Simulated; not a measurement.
Runs of the program on SnSe. The cell holds a slab with vacuum, 4 atoms: a = 4.285 Å, b = 4.285 Å, c = 10.991 Å, α = 90.00°, β = 90.00°, γ = 90.00°.

```csv
task,level,cutoff (eV),basis error allowed,V0 of scaled cells (Å³/atom),B0 (GPa),largest force (eV/Å)
equation of state,LDA,-,0.002 eV/atom,(a),30,-
equation of state,r2SCAN,-,0.002 eV/atom,50.47,28,-
band structure,LDA,239,0.002 eV/atom,-,-,0.24
single point,PBEsol,260,0.001 eV/atom,-,-,0.11
band structure,r2SCAN,239,0.002 eV/atom,-,-,(b)
equation of state,PBEsol,-,0.002 eV/atom,49.18,28,-
equation of state,PBEsol,-,0.001 eV/atom,49.18,28,-
band structure,PBEsol,239,0.002 eV/atom,-,-,0.11
```

Alike in all rows: potentials or basis all-electron LAPW, scalar-relativistic; no spin polarisation; cell as given; k mesh 6 × 6 × 3; smearing fermi-dirac 0.05 eV.

Question: Fill in the values left out.

Answer: (a) 47.91; (b) 0.02.

Caveats: the cell was scaled at fixed shape and fractional positions, which overstates the stiffness of a crystal with free parameters, most of all of layers and chains (some runs).

Not every run made on this cell is shown here.

Timing: 8 timed runs behind this (inputs of 4 atoms) took 28 s to 3.4 min of wall time each (median 1.7 min), on 2 threads of various Arm Neoverse and Intel Xeon processors. The hosts were shared, and the program was a development build.
